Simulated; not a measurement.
## Re7B3: field gradients at two levels of theory

Cell: a Materials Project structure (computed, not necessarily an observed phase), taken as it stands.

```cif
data_Re7B3
_symmetry_space_group_name_H-M 'P6_3mc'
_symmetry_Int_Tables_number 186
_cell_length_a 7.5211
_cell_length_b 7.5211
_cell_length_c 4.8945
_cell_angle_alpha 90.000
_cell_angle_beta 90.000
_cell_angle_gamma 120.000
loop_
_atom_site_label
_atom_site_type_symbol
_atom_site_symmetry_multiplicity
_atom_site_Wyckoff_symbol
_atom_site_fract_x
_atom_site_fract_y
_atom_site_fract_z
Re1 Re 2 b 0.3333 0.6667 0.0840
Re3 Re 6 c 0.7544 0.8772 0.2523
Re9 Re 6 c 0.9082 0.4541 0.0499
B B 6 c 0.3788 0.1894 0.3405
```

One atom of each set is listed.

First run. Computed with an electronic-structure code: DFT, PBE, plane waves and PAW, scalar-relativistic, 420 eV cutoff, Γ-centred 5×5×6 k-points, Fermi–Dirac smearing 0.05 eV.

| site | V_zz (10²¹ V/m²) | η |
| --- | --- | --- |
| Re1 | 12.97 | 0.00 |
| Re3 | 15.38 | 0.45 |
| Re9 | -16.68 | 0.01 |
| B | -0.54 | 0.74 |

Second run. The same atoms and settings, except that the functional is r2SCAN, the cutoff is 500 eV and the mesh is 5×5×7.

Problem. Given the first result, estimate the second.

Solution. 

| site | V_zz | η | change of V_zz |
| --- | --- | --- | --- |
| Re1 | 13.15 | 0.00 | +0.18 |
| Re3 | 16.14 | 0.45 | +0.76 |
| Re9 | -16.73 | 0.01 | -0.05 |
| B | -0.55 | 0.72 | -0.01 |

The largest change of V_zz is on Re3, from 15.38 to 16.14. In per cent, |V_zz| changes by 0 to +5 on Re (all sites that start above 2).

Spin–orbit coupling is left out, which by the program's warning shifts gradients at and beside heavy atoms such as Re by some per cent, and by up to a factor of two.

Of two timed runs behind this (inputs of 20 atoms), the shorter took 53 s of wall time and the longer 90 s, on one thread of Intel Xeon 6975P-C (Granite Rapids). Launch command: `dft run input.yaml --threads 1 --pin off --max-ram 2560MiB --backend cpu --events-out ev --progress --plain --runs-dir out`. The hosts were shared, so the times are rough. The program was a development build.
